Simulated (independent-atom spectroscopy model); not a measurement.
NbTl₃S₄: ion backscattering

Material: NbTl₃S₄, density 5.974 g/cm³ (from a DFT-relaxed cell). Calculated for a thin film: kinematic factor at the mean atomic weight, Rutherford cross section in the laboratory frame with L'Ecuyer screening, area = atoms × cross section. Energy loss, isotope splitting and nuclear resonances are left out, resolution is ideal, and atoms about as light as the ion give no peak.

Conditions: 1 MeV ⁴He ions, scattering angle 170°.

| energy (keV) | assignment | relative intensity | kinematic factor | cross section (b/sr) |
| --- | --- | --- | --- | --- |
| 608 | S | 5.2 | 0.6076 | 1.30 |
| 843 | Nb | 8.7 | 0.8427 | 8.69 |
| 925 | Tl | 100.0 | 0.9252 | 33.3 |

Problem. How do the shares of the listed intensity compare with the atomic fractions?

Solution. Tl: 87.8 % of the intensity, 37.5 % of the atoms; Nb: 7.6 % of the intensity, 12.5 % of the atoms; S: 4.6 % of the intensity, 50.0 % of the atoms. The Rutherford cross section grows roughly as Z².
